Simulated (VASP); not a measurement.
# GaP (F-43m) in VASP: a series of runs

Runs on GaP. Level: PBE. Tasks: single point.

Everything below comes from runs of VASP 6.6.1. Logs are shortened: lines on timing, memory, paths and dates and some standing lists are left out, and cuts for length are marked.

**1. The crystal as given**

The structure is cubic, space group F-43m (No. 216). Conventional cell: a = 5.451 Å, b = 5.451 Å, c = 5.451 Å, α = 90.00°, β = 90.00°, γ = 90.00°. Around Ga (site symmetry -43m) lie 4 P at 2.36 Å. Around P (site symmetry -43m) lie 4 Ga at 2.36 Å.

**2. Single point, PBE**

INCAR

```
  PREC = Accurate
  ENCUT = 1400
  EDIFF = 1E-7
  ISMEAR = 0
  SIGMA = 0.05
  LREAL = F
  LASPH = T
  NELM = 100
  ALGO = Normal
  ISIF = 2
  LWAVE = F
  LCHARG = F
  GGA = PE
  ADDGRID = F
```

KPOINTS

```
regular mesh
0
Gamma
  7 7 7
```

POSCAR

```
GaP
1.0
    0.0000000000      2.7252500000      2.7252500000
    2.7252500000      0.0000000000      2.7252500000
    2.7252500000      2.7252500000      0.0000000000
Ga P
1 1
Direct
    0.0157400000      0.0045280000      0.0066030000
    0.7279940000      0.7735060000      0.7539700000
```

Potentials or basis: VASP PAW PBE potentials, release 64 (Ga_h, P_h).

Launch:

```console
$ cat potpaw_PBE.64/Ga_h/POTCAR potpaw_PBE.64/P_h/POTCAR > POTCAR
$ mpirun -np 1 vasp_std > vasp.out
```

OUTCAR:

```text
PREC = Accurate
   ENCUT = 1400
   EDIFF = 1E-7
   ISMEAR = 0
   LREAL = F
   LASPH = T
   NELM = 100
   ISIF = 2
   GGA = PE

 Found    172 irreducible k-points:

 Following reciprocal coordinates:
            Coordinates               Weight
  0.000000  0.000000  0.000000      1.000000
  0.142857  0.000000  0.000000      2.000000
  0.000000  0.142857  0.000000      2.000000
  0.000000  0.000000  0.142857      2.000000
  0.142857  0.142857  0.142857      2.000000
  0.285714  0.000000  0.000000      2.000000
   k-points           NKPTS =    172   k-points in BZ     NKDIM =    172   number of bands    NBANDS=     13
   number of dos      NEDOS =    301   number of ions     NIONS =      2
   total plane-waves  NPLWV = 110592
   dimension x,y,z NGX =    48 NGY =   48 NGZ =   48
   dimension x,y,z NGXF=    96 NGYF=   96 NGZF=   96
   ions per type =               1   1
   NGX,Y,Z   is equivalent  to a cutoff of  20.70, 20.70, 20.70 a.u.
   NGXF,Y,Z  is equivalent  to a cutoff of  41.41, 41.41, 41.41 a.u.
 SYSTEM =  unknown system
   PREC   = accura    normal or accurate (medium, high low for compatibility)
   ISTART =      0    job   : 0-new  1-cont  2-samecut
   ICHARG =      2    charge: 1-file 2-atom 10-const
   ISPIN  =      1    spin polarized calculation?
   LNONCOLLINEAR =      F non collinear calculations
   LSORBIT =      F    spin-orbit coupling
   LASPH  =      T    aspherical Exc in radial PAW
   ENCUT  = 1400.0 eV 102.90 Ry   10.14 a.u.  11.76 11.76 11.76*2*pi/ulx,y,z
   NELM   =    100;   NELMIN=  2; NELMDL= -5     # of ELM steps
   EDIFF  = 0.1E-06   stopping-criterion for ELM
   LREAL  =      F    real-space projection
   EDIFFG = 0.1E-05   stopping-criterion for IOM
   NSW    =      0    number of steps for IOM
   IBRION =     -1    ionic relax: 0-MD 1-quasi-New 2-CG
   NFREE  =      0    steps in history (QN), initial steepest desc. (CG)
   ISIF   =      2    stress and relaxation
   ISYM   =      2    0-nonsym 1-usesym 2-fastsym
   POTIM  = 0.5000    time-step for ionic-motion
   TEBEG  =    0.0;   TEEND  =   0.0 temperature during run
   PSTRESS=    0.0 pullay stress
   NELECT =      18.0000    total number of electrons
   NUPDOWN=      -1.0000    fix difference up-down
   EMIN   =  10.00;   EMAX   =-10.00  energy-range for DOS
   EFERMI =   0.00;   METHOD = LEGACY
   ISMEAR =     0;   SIGMA  =   0.05  broadening in eV -4-tet -1-fermi 0-gaus
   EFERMI_NEDOS =   21; number of points for ismear=-14 and -15
   IALGO  =     38    algorithm
   IMIX   =      4    mixing-type and parameters
     AMIX     =   0.40;   BMIX     =  1.00
     AMIX_MAG =   1.60;   BMIX_MAG =  1.00
  volume/ion in A,a.u.               =      20.24       136.59
  Fermi-wavevector in a.u.,A,eV,Ry     =   1.249538  2.361284 21.243377  1.561344
  Thomas-Fermi vector in A             =   2.383574
   LORBIT       =      0    0 simple, 1 ext, 2 COOP (PROOUT), +10 PAW based schemes
   GGA     = PE    functional components
   LHFCALC =     F    Hartree Fock is set to
   AEXX    =    0.0000 exact exchange contribution
   IVDW    =     0    specifies the selected vdW correction
   LEPSILON=     F    determine dielectric tensor
   LRPA    =     F    only Hartree local field effects (RPA)
 non-spin polarized calculation
 Gauss-broadening in eV      SIGMA  =   0.05
  energy-cutoff  :     1400.00
  volume of cell :       40.48
 maximum number of plane-waves:      4909
   NGX = 23   NGY = 23   NGZ = 23

 number of electron      18.0000000 magnetization

 Free energy of the ion-electron system (eV)
  ---------------------------------------------------
  ext. energy  EPLUGINS =         0.00000000
  ---------------------------------------------------
  free energy    TOTEN  =        -9.02046269 eV

  energy without entropy =       -9.02046269  energy(sigma->0) =       -9.02046269

 E-fermi :   6.1321     XC(G=0):  -9.8247

 val. band max:        5.9076299739   @ k =   0.0000   0.0000   0.0000
 cond. band min:       7.0551309104   @ k =   0.4286   0.0000   0.4286
 fundamental gap:      1.1475009365
 Fermi energy:         6.1320956081

 k-point     1 :       0.0000    0.0000    0.0000
  band No.  band energies     occupation
      1      -8.9993      2.00000
      2      -8.9561      2.00000
      3      -8.9436      2.00000
      4      -8.8603      2.00000
      5      -8.8596      2.00000
      6      -6.8861      2.00000
      7       5.1485      2.00000
      8       5.7211      2.00000
      9       5.9076      2.00000
     10       7.4311      0.00000
     11       9.3342      0.00000
     12       9.4028      0.00000
     13       9.8000      0.00000

 k-point     2 :       0.1429    0.0000    0.0000
  band No.  band energies     occupation
      1      -9.0121      2.00000
      2      -8.9478      2.00000
      3      -8.9368      2.00000
      4      -8.8609      2.00000
      5      -8.8602      2.00000
      6      -6.6200      2.00000
      7       3.3114      2.00000
      8       5.3601      2.00000
      9       5.5682      2.00000
     10       8.2110      0.00000
     11       9.8397      0.00000
     12       9.9588      0.00000
     13      10.3448      0.00000

 k-point     3 :       0.0000    0.1429    0.0000
  band No.  band energies     occupation
      1      -9.0037      2.00000
      2      -8.9580      2.00000
      3      -8.9434      2.00000
      4      -8.8600      2.00000
      5      -8.8594      2.00000
      6      -6.6286      2.00000
      7       3.7872      2.00000
      8       4.9567      2.00000
      9       5.5326      2.00000
     10       7.9648      0.00000
     11       9.6940      0.00000
     12      10.1253      0.00000
     13      10.3988      0.00000

 k-point     4 :       0.0000    0.0000    0.1429
  band No.  band energies     occupation
      1      -9.0043      2.00000
      2      -8.9590      2.00000
      3      -8.9388      2.00000
      4      -8.8605      2.00000
      5      -8.8593      2.00000
      6      -6.6253      2.00000
      7       3.5904      2.00000
      8       5.0518      2.00000
      9       5.6232      2.00000
     10       8.0618      0.00000
     11       9.6992      0.00000
     12      10.0468      0.00000
     13      10.4431      0.00000

 k-point     5 :       0.1429    0.1429    0.1429
  band No.  band energies     occupation
      1      -9.0036      2.00000
      2      -8.9577      2.00000
      3      -8.9440      2.00000
      4      -8.8600      2.00000
      5      -8.8594      2.00000
      6      -6.6289      2.00000
      7       3.8086      2.00000
      8       4.9557      2.00000
      9       5.5135      2.00000
     10       7.9533      0.00000
     11       9.7000      0.00000
     12      10.1248      0.00000
     13      10.3965      0.00000

 k-point     6 :       0.2857    0.0000    0.0000
  band No.  band energies     occupation
      1      -9.0389      2.00000
      2      -8.9320      2.00000
      3      -8.9239      2.00000
      4      -8.8599      2.00000
      5      -8.8589      2.00000
      6      -5.8659      2.00000
      7       0.7930      2.00000
      8       4.7959      2.00000
      9       5.0249      2.00000
     10       7.8780      0.00000
     11      10.3959      0.00000
     12      10.6996      0.00000
     13      12.4731      0.00000

 [... further k-points ...]
[... 5 lines left out ...]
  --------------------------------------------------------------------------------------
  -------------------------------------------------------------------------------------
  Total        0.8500359      0.7329843      0.8423882     -0.5271102      0.4907460     -0.9309770
  in kB       33.6433174     29.0105661     33.3406329    -20.8623391     19.4230882    -36.8468605
  external PRESSURE =      31.9981721 kB  Pullay stress =       0.0000000 kB

 VOLUME and BASIS-vectors are now :
 -----------------------------------------------------------------------------
  energy-cutoff  :     1400.00
  volume of cell :       40.48
      direct lattice vectors                 reciprocal lattice vectors
     0.000000000  2.725250000  2.725250000    -0.183469406  0.183469406  0.183469406
     2.725250000  0.000000000  2.725250000     0.183469406 -0.183469406  0.183469406
     2.725250000  2.725250000  0.000000000     0.183469406  0.183469406 -0.183469406

 POSITION                                       TOTAL-FORCE (eV/Angst)
 -----------------------------------------------------------------------------------
      0.03033      0.06089      0.05524         0.635716     -1.179785     -0.680548
      4.16275      4.03872      4.09196        -0.635716      1.179785      0.680548
 -----------------------------------------------------------------------------------
    total drift:                                0.000013      0.000027     -0.000004

  FREE ENERGIE OF THE ION-ELECTRON SYSTEM (eV)
  ---------------------------------------------------
  free  energy   TOTEN  =        -9.0204626928 eV

  energy  without entropy=       -9.0204626928  energy(sigma->0) =       -9.02046269
```

stdout:

```text
POSCAR found type information on POSCAR GaP
 POSCAR found :  2 types and       2 ions
 scaLAPACK will be used
 LDA part: xc-table for (Slater+PW92), standard interpolation
 POSCAR, INCAR and KPOINTS ok, starting setup
 FFT: planning ... GRIDC
 FFT: planning ... GRID_SOFT
 FFT: planning ... GRID
 WAVECAR not read
 entering main loop
```

It took 3.4 min on 1 thread of Intel Xeon Platinum 8488C (Sapphire Rapids), shared host; peak memory 0.64 GiB.

The run converged, but some of its settings lie outside the range that counts as converged, so its numbers aren't taken as properties of the crystal.

What came out:

| Quantity | Value |
| --- | --- |
| Free energy | -9.0205 eV |
| Pressure | 3.2 GPa |
| Largest force | 1.503 eV/Å |
| Band gap on the k mesh | 1.15 eV, indirect (least direct gap 1.52 eV) |

Caveat: an odd mesh through Γ misses points on the zone boundary, where band edges often lie.

**3. Single point, PBE**

Changes to INCAR since step 2:

```diff
@@ -1,3 +1,3 @@
   PREC = Accurate
-  ENCUT = 1400
+  ENCUT = 800
   EDIFF = 1E-7
```

KPOINTS

```
regular mesh
0
Gamma
  10 10 10
```

POSCAR

```
GaP
1.0
    0.0000000000      2.7252500000      2.7252500000
    2.7252500000      0.0000000000      2.7252500000
    2.7252500000      2.7252500000      0.0000000000
Ga P
1 1
Direct
    0.0000000000      0.0000000000      0.0000000000
    0.7500000000      0.7500000000      0.7500000000
```

Potentials or basis: VASP PAW PBE potentials, release 64 (Ga_h, P_h).

Launch:

```console
$ cat potpaw_PBE.64/Ga_h/POTCAR potpaw_PBE.64/P_h/POTCAR > POTCAR
$ mpirun -np 1 vasp_std > vasp.out
```

Run time: 21 s. Hardware: 1 thread of Intel Xeon Platinum 8488C (Sapphire Rapids), shared host; peak memory 0.22 GiB.

The run converged, but some of its settings lie outside the range that counts as converged, so its numbers aren't taken as properties of the crystal.

Results:

```yaml
Free_energy: -9.1184 eV
Pressure: 2.5 GPa
Band_gap_on_the_k_mesh: 1.61 eV, indirect (least direct gap 1.83 eV)
```

**4. Single point, PBE**

INCAR is that of step 3.

KPOINTS is that of step 3.

POSCAR

```
GaP
1.0
    0.0000000000      2.7252500000      2.7252500000
    2.7252500000      0.0000000000      2.7252500000
    2.7252500000      2.7252500000      0.0000000000
Ga P
1 1
Direct
    0.0157400000      0.0045280000      0.0066030000
    0.7279940000      0.7735060000      0.7539700000
```

Potentials or basis: VASP PAW PBE potentials, release 64 (Ga_h, P_h).

Launch:

```console
$ cat potpaw_PBE.64/Ga_h/POTCAR potpaw_PBE.64/P_h/POTCAR > POTCAR
$ mpirun -np 1 vasp_std > vasp.out
```

OUTCAR:

```text
PREC = Accurate
   ENCUT = 800
   EDIFF = 1E-7
   ISMEAR = 0
   LREAL = F
   LASPH = T
   NELM = 100
   ISIF = 2
   GGA = PE

 Found    504 irreducible k-points:

 Following reciprocal coordinates:
            Coordinates               Weight
  0.000000  0.000000  0.000000      1.000000
  0.100000  0.000000  0.000000      2.000000
  0.000000  0.100000  0.000000      2.000000
  0.000000  0.000000  0.100000      2.000000
  0.100000  0.100000  0.100000      2.000000
  0.200000  0.000000  0.000000      2.000000
   k-points           NKPTS =    504   k-points in BZ     NKDIM =    504   number of bands    NBANDS=     13
   number of dos      NEDOS =    301   number of ions     NIONS =      2
   total plane-waves  NPLWV =  46656
   dimension x,y,z NGX =    36 NGY =   36 NGZ =   36
   dimension x,y,z NGXF=    72 NGYF=   72 NGZF=   72
   ions per type =               1   1
   NGX,Y,Z   is equivalent  to a cutoff of  15.53, 15.53, 15.53 a.u.
   NGXF,Y,Z  is equivalent  to a cutoff of  31.06, 31.06, 31.06 a.u.
 SYSTEM =  unknown system
   PREC   = accura    normal or accurate (medium, high low for compatibility)
   ISTART =      0    job   : 0-new  1-cont  2-samecut
   ICHARG =      2    charge: 1-file 2-atom 10-const
   ISPIN  =      1    spin polarized calculation?
[... 61 lines left out ...]
 k-point     1 :       0.0000    0.0000    0.0000
  band No.  band energies     occupation
      1      -8.9974      2.00000
      2      -8.9540      2.00000
      3      -8.9415      2.00000
      4      -8.8581      2.00000
      5      -8.8574      2.00000
      6      -6.8886      2.00000
      7       5.1456      2.00000
      8       5.7181      2.00000
      9       5.9046      2.00000
     10       7.4287      0.00000
     11       9.3334      0.00000
     12       9.4020      0.00000
     13       9.7990      0.00000
[... 66 lines left out ...]
  band No.  band energies     occupation
      1      -9.0205      2.00000
      2      -8.9394      2.00000
      3      -8.9294      2.00000
      4      -8.8588      2.00000
      5      -8.8580      2.00000
      6      -6.3731      2.00000
      7       2.2787      2.00000
      8       5.1222      2.00000
      9       5.3382      2.00000
     10       8.1411      0.00000
     11      10.1404      0.00000
     12      10.3350      0.00000
     13      11.1073      0.00000

 [... further k-points ...]
[... 5 lines left out ...]
  --------------------------------------------------------------------------------------
  -------------------------------------------------------------------------------------
  Total        0.8459786      0.7281701      0.8386026     -0.5282165      0.4909534     -0.9344687
  in kB       33.4827337     28.8200279     33.1908020    -20.9061241     19.4312999    -36.9850562
  external PRESSURE =      31.8311879 kB  Pullay stress =       0.0000000 kB

 VOLUME and BASIS-vectors are now :
 -----------------------------------------------------------------------------
  energy-cutoff  :      800.00
  volume of cell :       40.48
      direct lattice vectors                 reciprocal lattice vectors
     0.000000000  2.725250000  2.725250000    -0.183469406  0.183469406  0.183469406
     2.725250000  0.000000000  2.725250000     0.183469406 -0.183469406  0.183469406
     2.725250000  2.725250000  0.000000000     0.183469406  0.183469406 -0.183469406

 POSITION                                       TOTAL-FORCE (eV/Angst)
 -----------------------------------------------------------------------------------
      0.03033      0.06089      0.05524         0.634915     -1.178747     -0.679816
      4.16275      4.03872      4.09196        -0.634915      1.178747      0.679816
 -----------------------------------------------------------------------------------
    total drift:                               -0.000115      0.000002     -0.000078

  FREE ENERGIE OF THE ION-ELECTRON SYSTEM (eV)
  ---------------------------------------------------
  free  energy   TOTEN  =        -9.0260970764 eV

  energy  without entropy=       -9.0260970764  energy(sigma->0) =       -9.02609708
```

OSZICAR:

```text
N       E                     dE             d eps       ncg     rms          rms(c)
DAV:   1     0.124806015763E+03    0.12481E+03   -0.11701E+04 13114   0.221E+03
DAV:   2    -0.148942434055E+01   -0.12630E+03   -0.12245E+03 13619   0.415E+02
DAV:   3    -0.909389445709E+01   -0.76045E+01   -0.75416E+01 17194   0.104E+02
DAV:   4    -0.929961669156E+01   -0.20572E+00   -0.20562E+00 17084   0.179E+01
DAV:   5    -0.930834398842E+01   -0.87273E-02   -0.87270E-02 19094   0.320E+00    0.301E+00
DAV:   6    -0.905336625288E+01    0.25498E+00   -0.54227E-01 16788   0.172E+01    0.158E+00
DAV:   7    -0.902546158394E+01    0.27905E-01   -0.12432E-01 15684   0.294E+00    0.659E-01
DAV:   8    -0.902531946237E+01    0.14212E-03   -0.89573E-03 16052   0.119E+00    0.193E-01
DAV:   9    -0.902593436824E+01   -0.61491E-03   -0.14481E-03 17200   0.597E-01    0.773E-02
DAV:  10    -0.902606784275E+01   -0.13347E-03   -0.13011E-04 15279   0.150E-01    0.230E-02
DAV:  11    -0.902609614650E+01   -0.28304E-04   -0.44775E-05 15184   0.697E-02    0.603E-03
DAV:  12    -0.902609712770E+01   -0.98119E-06   -0.21450E-06 19010   0.159E-02    0.211E-03
DAV:  13    -0.902609707644E+01    0.51255E-07   -0.36404E-07 15096   0.864E-03
   1 F= -.90260971E+01 E0= -.90260971E+01  d E =-.309230E-14
```

It took 3.3 min on 1 thread of Intel Xeon Platinum 8488C (Sapphire Rapids), shared host; peak memory 0.63 GiB.

These settings aren't checked as converged: the numbers below hold their error.

Results:

* Free energy: -9.0261 eV
* Pressure: 3.2 GPa
* Largest force: 1.502 eV/Å
* Band gap on the k mesh: 1.12 eV, indirect (least direct gap 1.52 eV)

**5. Single point, PBE**

Changes to INCAR since step 4:

```diff
@@ -3,3 +3,3 @@
   EDIFF = 1E-7
-  ISMEAR = 0
+  ISMEAR = -5
   SIGMA = 0.05
```

KPOINTS is that of step 4.

POSCAR

```
GaP
1.0
    0.0000000000      2.7252500000      2.7252500000
    2.7252500000      0.0000000000      2.7252500000
    2.7252500000      2.7252500000      0.0000000000
Ga P
1 1
Direct
    0.0000000000      0.0000000000      0.0000000000
    0.7500000000      0.7500000000      0.7500000000
```

Launch:

```console
$ cat potpaw_PBE.64/Ga_h/POTCAR potpaw_PBE.64/P_h/POTCAR > POTCAR
$ mpirun -np 1 vasp_std > vasp.out
```

Run time: 22 s. Hardware: 1 thread of Intel Xeon Platinum 8488C (Sapphire Rapids), shared host; peak memory 0.22 GiB.

These settings aren't checked as converged: the numbers below hold their error.

Results:

```yaml
Free_energy: -9.1184 eV
Pressure: 2.5 GPa
Band_gap_on_the_k_mesh: 1.61 eV, indirect (least direct gap 1.83 eV)
```

**6. The reference run**

An earlier run on the cell as given: functional PBE; potentials or basis VASP PAW PBE potentials, release 64 (Ga_d, P); cutoff 520 eV; k mesh 8 × 8 × 8; occupations fermi-dirac, width 0.05 eV; no spin polarisation.

- Pressure: 2.5 GPa
- Band gap on the k mesh: 1.64 eV, indirect (least direct gap 1.83 eV)
